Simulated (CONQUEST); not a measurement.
# Pb: equation of state with PBE

The system is Pb.

```
Pb
1.0
     3.50021    0.00000    0.00000
     0.00000    3.50021    0.00000
     0.00000    0.00000    4.95004
Pb
2
Direct
  0.00000 0.00000 0.00000
  0.50000 0.50000 0.50000
```

* Program: CONQUEST 1.3
* Task: equation of state
* Functional: PBE
* Potentials or basis: PseudoDojo NC PBE, DZ, grid of 36 × 36 × 48 points
* k mesh: 8 × 8 × 6
* Occupations: fermi-dirac, width 0.05 eV
* Spin: no spin polarisation

The equilibrium volume is 33.09 Å³/atom (rough: see the caveat) and the bulk modulus is 33 GPa (rough).

Energy against volume, from the lowest point:
```csv
volume (Å³/atom),energy (meV/atom)
28.503,88.11
29.110,62.29
29.716,41.73
30.323,26.16
30.929,13.74
31.535,5.04
32.142,0.00
```

All runs of the series together: 110 s on 1 thread of Intel(R) Xeon(R) Platinum 8488C (Sapphire Rapids), on a shared host.

Caveat: the minimum lies near or beyond the end of the volumes run; the atomic basis is small; the basis of atomic orbitals isn't converged, which shifts pressures, moduli and gaps. Spin-orbit coupling is left out, which matters for the levels of Pb.
